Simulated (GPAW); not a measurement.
The system is TiPd3.

```
CELL_PARAMETERS angstrom
3.82000 0.00000 0.00000
0.00000 3.82000 0.00000
0.00000 0.00000 3.82000
ATOMIC_POSITIONS crystal
Pd 0.50000 0.50000 0.00000
Pd 0.50000 0.00000 0.50000
Pd 0.00000 0.50000 0.50000
Ti 0.00000 0.00000 0.00000
```

Base run:

| Item | Value |
| --- | --- |
| Program | GPAW 26.7.0 |
| Functional | LDA |
| Potentials or basis | the program's PAW data sets (release 1.2.1) made for this functional |
| Cutoff | 600 eV |
| Basis | pw |
| k mesh | 7 × 7 × 7 |
| Occupations | fermi-dirac, width 0.05 eV |
| Spin | no spin polarisation |

Its results: pressure 2.4 GPa.

Question: The run is repeated on the same cell with these changes: functional from LDA to PBEsol; potentials or basis from the program's PAW data sets (release 1.2.1) made for this functional to PAW data sets generated in the run's folder for this functional. What comes out?

Answer: Pressure 8.8 GPa.

Wall time of the runs with 4 atoms in the input: LDA band structure, 2.5 min; PBEsol band structure, 2.6 min. They ran on one thread of Arm Neoverse V1. Each time covers all that its run computed. The hosts were shared with other jobs.
